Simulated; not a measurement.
# MgSe under changes of volume

One of the cells (26.170 Å³/atom); the others are scaled copies at fixed shape and fractional positions:

```xyz
2
Lattice="0.0000 2.9689 2.9689 2.9689 0.0000 2.9689 2.9689 2.9689 0.0000" Properties=species:S:1:pos:R:3 pbc="T T T"
Se    4.4534    4.4534    4.4534
Mg    0.0000    0.0000    0.0000
```

The cell comes from a database or a generator and needn't be the stable form of this composition.

| Property | Result |
| --- | --- |
| Program | unnamed code |
| Functional | PBE |
| Potentials or basis | built-in PAW |
| Cutoff | 420 eV (not typed: the program's choice for these potentials) |
| k mesh | 8 × 8 × 8 |
| Occupations | fermi-dirac, width 0.05 eV |
| Spin | no spin polarisation |

| volume (Å³/atom) | energy over the lowest point (meV/atom) | pressure (GPa) | gap on the mesh (eV) |
| --- | --- | --- | --- |
| 24.600 | 32.83 | 4.9 | 2.94 |
| 25.123 | 18.95 | 3.6 | 2.85 |
| 25.646 | 9.10 | 2.4 | 2.76 |
| 26.170 | 2.90 | 1.4 | 2.67 |
| 26.693 | 0.00 | 0.4 | 2.58 |
| 27.216 | 0.09 | -0.5 | 2.50 |
| 27.740 | ? | ? | ? |

**Question.** What does the run at 27.740 Å³/atom give?

**Answer.** Energy over the lowest point 2.90 meV/atom; pressure -1.2 GPa; gap on the mesh 2.42 eV.

Worked out: A Birch-Murnaghan fit of order 3 (a polynomial in V^(-2/3)) to the other rows has its minimum at 26.94 Å³/atom with B0 = V·E''(V) = 45 GPa and B' = 4.1. It gives 2.88 meV/atom at 27.740 Å³/atom, against the run's 2.90, and -dE/dV = -1.2 GPa, against -1.2. A straight line through the other rows of the gap, of slope -4.38 eV per unit of ln V (its deformation potential), extrapolates to 2.41 eV, against the run's 2.42.

Energies are extrapolated to zero smearing.

Spin-orbit coupling on Se is left out.

Timing: 7 timed runs behind this (PBE single point; inputs of 2 atoms) took 0.99 to 1.4 s of wall time each (median 1.1 s), on 2 threads of Arm Neoverse V2. Launch command: `dft run input.yaml --threads 2 --pin off --max-ram 5120MiB --backend cpu --events-out ev --progress --plain --runs-dir out`. The hosts were shared with other jobs. The program was a development build.
